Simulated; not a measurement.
# CaCd₂P₂: a line through an energy map

One line of a two-coordinate grid on CaCd2P2 (P-3m1, No. 164; 5 atoms in the cell): shift of P4 along [0 0 1] is varied, at volume per atom at fixed shape = 20.32 Å³.

Method: DFT LDA, scalar-relativistic, plane waves, PAW.

17 further runs of the same task are left out: 17 set aside as unsound or not needed.

## (1) Starting point

It takes space group P-3m1 (No. 164, trigonal). Conventional cell: a = 4.199 Å, b = 4.199 Å, c = 6.835 Å, α = 90.00°, β = 90.00°, γ = 120.00°. Around Ca (site symmetry -3m) lie 6 P at 2.92 Å. Around Cd (site symmetry 3m) lie 4 P at 2.57 to 2.74 Å. P (site symmetry 3m) has 4 Cd at 2.57 to 2.74 Å and 3 Ca at 2.92 Å as nearest neighbours.

Structure file:

```xyz
5
Lattice="4.1990 0.0000 0.0000 -2.0995 3.6365 0.0000 0.0000 0.0000 6.8347" Properties=species:S:1:pos:R:3 pbc="T T T"
Ca    0.0000    0.0000    0.0000
Cd    0.0000    2.4243    4.3637
Cd    2.0995    1.2122    2.4710
P     0.0000    2.4243    1.6239
P     2.0995    1.2122    5.2108
```

It is the result of an earlier relaxation at this level (volume 20.87 Å³/atom; gap on the mesh: 0.91 eV).

## (2) The scan

Atoms count from 1 in the order of the input.

The energy is mapped over a free internal coordinate and the cell.

The axes are (1) shift of P4 along [0 0 1], its symmetry partners moved as symmetry demands (measured in the relaxed cell): 7 values from −0.400 Å; (2) volume per atom at fixed shape: 7 values from 19.20 to 22.54 Å³.

Nothing else is relaxed (all other coordinates fixed). Energies count from the relaxed crystal. Points are written as (first, second).

## (3) Point (−0.267 Å, 20.32 Å³)

Input file input.yaml:

```yaml
crystal:
  lattice:
    - [4.1613516742, 0.0, 0.0]
    - [-2.0806758371, 3.6038362639, 0.0]
    - [0.0, 0.0, 6.7733980797]
  atoms:
    - { symbol: Ca, position: [0.0, 0.0, 0.0] }
    - { symbol: Cd, position: [0.3333333333, 0.6666666667, 0.6384687327] }
    - { symbol: Cd, position: [0.6666666667, 0.3333333333, 0.3615312673] }
    - { symbol: P, position: [0.3333333333, 0.6666666667, 0.1985787731] }
    - { symbol: P, position: [0.6666666667, 0.3333333333, 0.8014212269] }
basis:
  ecutwfc: 420
kpoints:
  mp_grid: { grid: [9, 9, 4] }
hamiltonian:
  xc: lda
scf:
  occupations: { method: gaussian, width: 0.05 }
output:
  forces: true
  stress: true
  eigenvalues: true
```

Run with:

```sh
$ dft run input.yaml --threads 1 --pin off --max-ram 2048MiB --backend cpu --events-out ev --progress --plain --runs-dir out
```

The log of the run, cut to the lines that bear on the results:

```text
Warning: RAYON_NUM_THREADS=1 ignored (pool sized by the plan → 1); use --threads N
[...]
Pseudopotentials: kind: paw
Pseudopotential: Ca, paw, valence charge 10, recommended cutoff 420 eV (normal), Ca.paw
Pseudopotential: Cd, paw, valence charge 20, recommended cutoff 420 eV (normal), Cd.paw
Pseudopotential: P, paw, valence charge 5, recommended cutoff 420 eV (normal), P.paw
Functional definition: SPW92
[...]
Crystal: 5 atoms, lattice volume = 101.579 Å³
Basis set: ecut = 420 eV, 1973 PW (Γ)
Bands: 36, of which v1, the nominal top of the filled ones, is band 30 counted from 1 (29 counted from 0)
Symmetry: 12 space group operations
Space group: P-3m1 (ITA 164), of the structure as read, at distance tolerance 4.7e-5 Å
k-points: 43 of 324
[...]
SCF iter   1: F=—  HF=-19462.928281 eV  |F-HF|=—  |Δ(HF+E_count)|=         —  Δρ=8.60e-3  dr2=1.20e-1  ethr=1.77e-3  ⟨swp⟩=9.0  Hψ=7371  notcnv=0
[...]
SCF iter   7: F=-19462.898386 eV  HF=-19462.898386 eV  |F-HF|=3.58e-9  |Δ(HF+E_count)|=   7.19e-8  Δρ=5.63e-6  dr2=5.00e-8  ethr=1.67e-10  ⟨swp⟩=8.5  Hψ=6375  notcnv=0
[...]
SCF converged after 7 iterations
Free energy (F): -19462.898386 eV
[...]
E sigma→0 (E₀):  -19462.898386 eV
Fermi energy:    11.042900 eV
[...]
--- Forces (eV/Å), atoms counted from 1 ---
  atom   1  Ca     0.00000000    -0.00000000     0.00000000
  atom   2  Cd     0.00000000    -0.00000000     0.06031810
  atom   3  Cd     0.00000000     0.00000000    -0.06031810
  atom   4  P      0.00000000    -0.00000000     1.80250476
  atom   5  P     -0.00000000     0.00000000    -1.80250476
[...]
--- Stress (GPa, compression-positive) ---
        1.720648       0.000000      -0.000000
        0.000000       1.720648      -0.000000
       -0.000000       0.000000      -1.612459
  P = ⅓ Tr σ = 0.6096 GPa (6.096 kbar)
--- Band table (eV; the first three rows and the last of 43) ---
[...]
```

It took 5.5 s on 1 thread of Intel Xeon Platinum 8375C at 2.90GHz (Ice Lake), shared host; peak memory 0.47 GiB.

That is 98 meV/atom from the zero.

## (4) Grid point (−0.133 Å, 20.32 Å³)

input.yaml, as its differences from that of step 3:

```diff
@@ -9,4 +9,4 @@
     - { symbol: Cd, position: [0.6666666667, 0.3333333333, 0.3615312673] }
-    - { symbol: P, position: [0.3333333333, 0.6666666667, 0.1985787731] }
-    - { symbol: P, position: [0.6666666667, 0.3333333333, 0.8014212269] }
+    - { symbol: P, position: [0.3333333333, 0.6666666667, 0.2180968318] }
+    - { symbol: P, position: [0.6666666667, 0.3333333333, 0.7819031682] }
 basis:
```

Run with:

```sh
$ dft run input.yaml --threads 1 --pin off --max-ram 2048MiB --backend cpu --events-out ev --progress --plain --runs-dir out
```

The log of the run, cut to the lines that bear on the results:

```text
Warning: RAYON_NUM_THREADS=1 ignored (pool sized by the plan → 1); use --threads N
[...]
Pseudopotentials: kind: paw
Pseudopotential: Ca, paw, valence charge 10, recommended cutoff 420 eV (normal), Ca.paw
Pseudopotential: Cd, paw, valence charge 20, recommended cutoff 420 eV (normal), Cd.paw
Pseudopotential: P, paw, valence charge 5, recommended cutoff 420 eV (normal), P.paw
Functional definition: SPW92
[...]
Crystal: 5 atoms, lattice volume = 101.579 Å³
Basis set: ecut = 420 eV, 1973 PW (Γ)
Bands: 36, of which v1, the nominal top of the filled ones, is band 30 counted from 1 (29 counted from 0)
Symmetry: 12 space group operations
Space group: P-3m1 (ITA 164), of the structure as read, at distance tolerance 4.7e-5 Å
k-points: 43 of 324
[...]
SCF iter   1: F=—  HF=-19463.286023 eV  |F-HF|=—  |Δ(HF+E_count)|=         —  Δρ=8.43e-3  dr2=9.01e-2  ethr=1.77e-3  ⟨swp⟩=9.1  Hψ=7400  notcnv=0
[...]
SCF iter   7: F=-19463.261157 eV  HF=-19463.261157 eV  |F-HF|=2.07e-9  |Δ(HF+E_count)|=   1.49e-8  Δρ=5.28e-6  dr2=4.86e-8  ethr=1.67e-10  ⟨swp⟩=8.9  Hψ=6356  notcnv=0
[...]
SCF converged after 7 iterations
Free energy (F): -19463.261157 eV
[...]
E sigma→0 (E₀):  -19463.261157 eV
Fermi energy:    11.208593 eV
[...]
--- Forces (eV/Å), atoms counted from 1 ---
  atom   1  Ca     0.00000000    -0.00000000     0.00000000
  atom   2  Cd     0.00000000    -0.00000000    -0.03626809
  atom   3  Cd     0.00000000     0.00000000     0.03626809
  atom   4  P      0.00000000    -0.00000000     0.91942976
  atom   5  P     -0.00000000     0.00000000    -0.91942976
[...]
--- Stress (GPa, compression-positive) ---
        1.566368       0.000000      -0.000000
        0.000000       1.566368      -0.000000
       -0.000000       0.000000      -0.229889
  P = ⅓ Tr σ = 0.9676 GPa (9.676 kbar)
--- Band table (eV; the first three rows and the last of 43) ---
[...]
```

Wall time 5.2 s (1 thread of Intel Xeon Platinum 8375C at 2.90GHz (Ice Lake), shared host); peak memory 0.47 GiB.

That is 26 meV/atom from the zero.

## (5) The run at (0.000 Å, 20.32 Å³)

input.yaml, as its differences from that of step 4:

```diff
@@ -9,4 +9,4 @@
     - { symbol: Cd, position: [0.6666666667, 0.3333333333, 0.3615312673] }
-    - { symbol: P, position: [0.3333333333, 0.6666666667, 0.2180968318] }
-    - { symbol: P, position: [0.6666666667, 0.3333333333, 0.7819031682] }
+    - { symbol: P, position: [0.3333333333, 0.6666666667, 0.2376002593] }
+    - { symbol: P, position: [0.6666666667, 0.3333333333, 0.7623997407] }
 basis:
```

Run with:

```sh
$ dft run input.yaml --threads 1 --pin off --max-ram 2048MiB --backend cpu --events-out ev --progress --plain --runs-dir out
```

The log of the run, cut to the lines that bear on the results:

```text
[...]
SCF converged after 7 iterations
Free energy (F): -19463.372508 eV
[...]
E sigma→0 (E₀):  -19463.372508 eV
Fermi energy:    11.361621 eV
[...]
--- Forces (eV/Å), atoms counted from 1 ---
  atom   1  Ca     0.00000000    -0.00000000     0.00000000
  atom   2  Cd     0.00000000    -0.00000000     0.00286724
  atom   3  Cd     0.00000000     0.00000000    -0.00286724
  atom   4  P     -0.00000000    -0.00000000    -0.10092456
  atom   5  P      0.00000000     0.00000000     0.10092456
[...]
--- Stress (GPa, compression-positive) ---
        2.263969      -0.000000      -0.000000
        0.000000       2.263969       0.000000
       -0.000000      -0.000000       1.961939
  P = ⅓ Tr σ = 2.1633 GPa (21.633 kbar)
--- Band table (eV; the first three rows and the last of 43) ---
[...]
```

Run time: 5.6 s. Hardware: 1 thread of Intel Xeon Platinum 8375C at 2.90GHz (Ice Lake), shared host; peak memory 0.44 GiB.

Energy on the map's scale: 3.7 meV/atom.

## (6) Changing settings: same input

input.yaml, as its differences from that of step 5:

```diff
@@ -21,3 +21,3 @@
   forces: true
+  eigenvalues: true
   stress: true
-  eigenvalues: true
```

Run with:

```sh
$ dft run input.yaml --threads 1 --pin off --max-ram 2048MiB --backend cpu --events-out ev --progress --plain --runs-dir out
```

The log of the run:

```text
Warning: RAYON_NUM_THREADS=1 ignored (pool sized by the plan → 1); use --threads N
Engine: dft, x86_64-unknown-linux-gnu
Pseudopotentials: kind: paw
Pseudopotential: Ca, paw, valence charge 10, recommended cutoff 420 eV (normal), Ca.paw
Pseudopotential: Cd, paw, valence charge 20, recommended cutoff 420 eV (normal), Cd.paw
Pseudopotential: P, paw, valence charge 5, recommended cutoff 420 eV (normal), P.paw
Functional definition: SPW92
  exchange = slater_x
  correlation = pw_c
Crystal: 5 atoms, lattice volume = 101.579 Å³
Basis set: ecut = 420 eV, 1973 PW (Γ)
Bands: 36, of which v1, the nominal top of the filled ones, is band 30 counted from 1 (29 counted from 0)
Symmetry: 12 space group operations
Space group: P-3m1 (ITA 164), of the structure as read, at distance tolerance 4.7e-5 Å
k-points: 43 of 324
Non-local potential: Ca, projectors of the file, l = 0: 3, l = 1: 2, l = 2: 2
Non-local potential: Cd, projectors of the file, l = 0: 3, l = 1: 2, l = 2: 2, l = 3: 1
Non-local potential: P, projectors of the file, l = 0: 2, l = 1: 2, l = 2: 2
PAW form: soft (Blöchl's): semilocal exchange-correlation on the pseudo side does not see the compensation charge
PAW frozen core: Ca, regenerated for the run's functional, and the local potential with it (the file was generated under x = pbe(κ = 0.804, μ = 0.2195149727645171), c = pbe(β = 0.06672455060314922))
PAW frozen core: Cd, regenerated for the run's functional, and the local potential with it (the file was generated under x = pbe(κ = 0.804, μ = 0.2195149727645171), c = pbe(β = 0.06672455060314922))
PAW frozen core: P, regenerated for the run's functional, and the local potential with it (the file was generated under x = pbe(κ = 0.804, μ = 0.2195149727645171), c = pbe(β = 0.06672455060314922))
PAW one-centre angular grid: Ca, 110 points (default); XC on 64 Gauss nodes
PAW one-centre angular grid: Cd, 590 points (default); XC on 64 Gauss nodes
PAW one-centre angular grid: P, 110 points (default); XC on 64 Gauss nodes
Initial density: superposition of atomic densities (neutral atoms: chi_scale 0, normalization atom), corrected by the library's trained network
Initial wavefunctions: pseudopotential atomic-orbital guess
Functional: x = slater, c = lda
SCF iter   1: F=—  HF=-19463.392555 eV  |F-HF|=—  |Δ(HF+E_count)|=         —  Δρ=8.16e-3  dr2=6.51e-2  ethr=1.77e-3  ⟨swp⟩=8.7  Hψ=7337  notcnv=0
preconditioner: auto → Resta (q_TF=auto, 2.499 Å⁻¹)  ε∞=4.9  [insulator: Δε(μ)=0.936 eV  Ē_g=12.159 eV  σ=0.050 eV  W_gap=1.00  n_scr=22 (ndim 8)  ℏωp=23.9 eV  f_vac=0.016  D(μ)=0.00/eV (n_scr^D=0)  ε∞_Penn≈4.9]
SCF iter   2: F=—  HF=-19463.375875 eV  |F-HF|=—  |Δ(HF+E_count)|=   1.67e-2  Δρ=3.47e-3  dr2=1.21e-2  ethr=1.09e-4  ⟨swp⟩=2.2  Hψ=2770  notcnv=0  defer=64
SCF iter   3: F=—  HF=-19463.372652 eV  |F-HF|=—  |Δ(HF+E_count)|=   3.22e-3  Δρ=9.34e-4  dr2=6.78e-4  ethr=2.01e-5  ⟨swp⟩=2.0  Hψ=1752  notcnv=0  defer=64
SCF iter   4: F=—  HF=-19463.372534 eV  |F-HF|=—  |Δ(HF+E_count)|=   1.18e-4  Δρ=2.16e-4  dr2=4.38e-5  ethr=1.13e-6  ⟨swp⟩=2.3  Hψ=2280  notcnv=0  defer=64
SCF iter   5: F=—  HF=-19463.372508 eV  |F-HF|=—  |Δ(HF+E_count)|=   2.66e-5  Δρ=4.80e-5  dr2=3.08e-6  ethr=7.31e-8  ⟨swp⟩=2.6  Hψ=2250  notcnv=0  defer=64
SCF iter   6: F=—  HF=-19463.372508 eV  |F-HF|=—  |Δ(HF+E_count)|=   3.31e-7  Δρ=1.93e-5  dr2=5.81e-7  ethr=5.14e-9  ⟨swp⟩=2.0  Hψ=2193  notcnv=0  defer=64
SCF iter   7: F=-19463.372508 eV  HF=-19463.372508 eV  |F-HF|=9.50e-10  |Δ(HF+E_count)|=   3.96e-8  Δρ=4.73e-6  dr2=3.67e-8  ethr=1.67e-10  ⟨swp⟩=8.6  Hψ=7742  notcnv=0
SCF 1 converged in 7 iterations: F = -19463.372508 eV  dr2 = 3.67e-8
SCF converged after 7 iterations
Free energy (F): -19463.372508 eV
Harris-Foulkes:  -19463.372508 eV  (|F-HF|=9.50e-10)
Internal energy: -19463.372508 eV  (E = F + TS)
E sigma→0 (E₀):  -19463.372508 eV
Fermi energy:    11.361621 eV
--- Per-component energies (eV) ---
  E_band       = -988.517898
  E_kinetic    = 1434.070501
  E_local      = -8415.786079  (includes V_loc(G=0)·N_el)
  E_nonlocal   = 217.843266
  E_hartree    = 3838.438686
  E_xc         = -613.026362
  E_vxc        = -740.289460  (∫ρ·V_xc dr)
  E_paw        = -9788.892025  (= ΣΔE_a)
  E_vpaw       = -1161.242365  (= ΣTr[D̂ρ^β])
  E_aug_tail   = 0.000024  (compensation charges beyond the density's cutoff)
  E_ewald      = -6138.071525
  E_core_change = 2.051006  (= ΣΔE_core)
  E_smearing   = -0.000000  (= −TS)
  E_closure    = 0.000000  (closes the sum)
  Σ components = -19463.372508   (vs F -19463.372508, Δ=0.00e0)
--- Forces (eV/Å), atoms counted from 1 ---
  atom   1  Ca     0.00000000    -0.00000000     0.00000000
  atom   2  Cd     0.00000000    -0.00000000     0.00286724
  atom   3  Cd     0.00000000     0.00000000    -0.00286724
  atom   4  P     -0.00000000    -0.00000000    -0.10092456
  atom   5  P      0.00000000     0.00000000     0.10092456
  max |Σ_I F_I| component: 1.23e-31 eV/Å
--- Stress (GPa, compression-positive) ---
        2.263969      -0.000000      -0.000000
        0.000000       2.263969       0.000000
       -0.000000      -0.000000       1.961939
  P = ⅓ Tr σ = 2.1633 GPa (21.633 kbar)
--- Band table (eV; the first three rows and the last of 43) ---
  k-point 0: bands = ["-91.7905", "-91.7884", "-52.9372", "-52.9361", "-52.9361", "-52.9255", "-52.9255", "-52.9238", "-29.3741", "-10.7426", "-10.6356", "-10.6356", "-0.8666", "-0.1411", "1.5107", "1.5107", "1.5543", "1.5543", "1.9932", "1.9932", "2.2017", "2.4203", "2.4203", "2.5037", "5.3826", "9.4099", "9.4099", "10.7215", "10.8614", "10.8614", "11.8601", "12.0236", "13.1096", "13.3261", "13.3261", "14.6050"]
  k-point 1: bands = ["-91.7905", "-91.7884", "-52.9372", "-52.9361", "-52.9361", "-52.9255", "-52.9255", "-52.9238", "-29.3741", "-10.7430", "-10.6356", "-10.6356", "-0.7453", "-0.2213", "1.5049", "1.5049", "1.5580", "1.5580", "2.0000", "2.0000", "2.1204", "2.2988", "2.4146", "2.4146", "5.9853", "9.5515", "9.5515", "9.6810", "10.5886", "10.5886", "11.9362", "12.6393", "13.4313", "13.4313", "13.5655", "14.6707"]
  k-point 2: bands = ["-91.7905", "-91.7884", "-52.9372", "-52.9361", "-52.9361", "-52.9255", "-52.9255", "-52.9238", "-29.3741", "-10.7434", "-10.6356", "-10.6356", "-0.4679", "-0.4578", "1.4993", "1.4993", "1.5617", "1.5617", "1.9325", "2.0067", "2.0067", "2.2506", "2.4089", "2.4089", "6.7355", "8.7809", "9.8080", "9.8080", "10.2204", "10.2204", "11.9694", "12.6988", "13.4476", "13.4476", "14.8937", "15.1468"]
  k-point 42: bands = ["-91.7894", "-91.7894", "-52.9384", "-52.9384", "-52.9379", "-52.9243", "-52.9232", "-52.9232", "-29.3680", "-10.7170", "-10.6999", "-10.6999", "-0.0268", "-0.0268", "1.6381", "1.7904", "1.8280", "1.8280", "1.9554", "2.0802", "2.0802", "2.2607", "3.0635", "3.0635", "5.6920", "5.6920", "6.9673", "7.9284", "9.1222", "9.1222", "12.9865", "12.9865", "14.2760", "14.8616", "14.8616", "15.1554"]
```

Wall time 5.6 s (1 thread of Intel Xeon Platinum 8375C at 2.90GHz (Ice Lake), shared host); peak memory 0.47 GiB.

```tsv
run	ending	energy change	pressure (GPa)	gap (eV)	force (eV/Å)	cycles	time
step 5	converged	0	2.2	1.00	0.10	7	5.6 s
variant	converged	0.0 meV/atom	2.2	1.00	0.10	7	5.6 s
```

Energy and cycle count are those of the reference, so the change (incidental keys) left the result and the number of cycles as they were.

(Continued in part 2 of 2.)
